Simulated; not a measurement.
Crystal: BiBrO.

```xyz
6
Lattice="3.9160 0.0000 0.0000 0.0000 3.9160 0.0000 0.0000 0.0000 8.0770" Properties=species:S:1:pos:R:3 pbc="T T T"
Bi    1.9580    0.0000    6.8331
Bi    0.0000    1.9580    1.2439
Br    1.9580    0.0000    2.8027
Br    0.0000    1.9580    5.2743
O     1.9580    1.9580    0.0000
O     0.0000    0.0000    0.0000
```

- Program: an electronic-structure code
- Task: relaxation of cell and atoms
- Functional: revPBE
- Potentials or basis: built-in PAW
- Cutoff: 420 eV (not typed: the program's choice for these potentials)
- k mesh: 7 × 7 × 4
- Occupations: fermi-dirac, width 0.05 eV
- Spin: no spin polarisation

At the start: volume 20.64 Å³/atom.

Problem. How do energy, volume and symmetry change on relaxing?

Solution. It ends after 26 steps and the volume is 28.55 Å³/atom (+38.3 %); space group P4/nmm (No. 129, to 0.05 Å).

Step by step:
```tsv
step	energy change (eV)	largest force (eV/Å)	volume (Å³)
1	0.0000	0.4977	123.86
2	-0.1444	0.2241	138.41
3	-0.2010	0.0790	138.15
4	-0.2184	0.0616	140.65
5	-0.2186	0.0144	141.87
6	-0.2185	0.0129	142.09
7	-0.2184	0.0081	142.13
8	-0.2791	0.0045	142.13
9	-0.2991	0.0335	147.05
10	-0.3008	0.0449	153.17
11	-0.3002	0.0031	153.59
12	-0.3270	0.0082	153.59
13	-0.3293	0.0205	157.48
14	-0.3260	0.0048	161.37
15	-0.3265	0.0021	161.05
16	-0.3383	0.0028	161.05
17	-0.3372	0.0044	163.99
18	-0.3357	0.0027	165.56
19	-0.3352	0.0054	165.93
20	-0.3415	0.0040	165.93
21	-0.3395	0.0249	168.50
22	-0.3387	0.0099	169.29
23	-0.3426	0.0089	169.29
24	-0.3422	0.0011	169.81
25	-0.3409	0.0019	171.29
26	-0.3429	0.0018	171.29
```

Final structure:
```
CELL_PARAMETERS angstrom
3.97554 0.00000 0.00000
0.00000 3.97554 0.00000
0.00000 0.00000 10.83804
ATOMIC_POSITIONS crystal
Bi 0.50000 0.00000 0.88283
Bi 0.00000 0.50000 0.11717
Br 0.50000 0.00000 0.26865
Br 0.00000 0.50000 0.73135
O 0.50000 0.50000 0.00000
O 0.00000 0.00000 0.00000
```

Caveat: the volume moved by over 15 %; the plane-wave basis is chosen anew once the cell has moved, so the energies of steps on either side of that aren't comparable; this functional lacks dispersion, which binds the layers, so the pressure and a relaxed spacing across them are unreliable, and here the layers came unbound; the volume moved by +38 % from the deposited cell, more than functionals usually miss; the PAW data sets come from PBE, with cores solved anew for the run's functional, which leaves a small shift of forces and pressure.

The revPBE cell relaxation behind this (6 atoms in its input) needed 69 s of wall time on 2 threads of Intel Xeon 6975P-C (Granite Rapids), with a peak memory of 0.57 GiB. Launch command: `dft run input.yaml --threads 2 --pin off --max-ram 5632MiB --backend cpu --events-out ev --progress --plain --runs-dir out`. The host was shared, and the program was a development build.
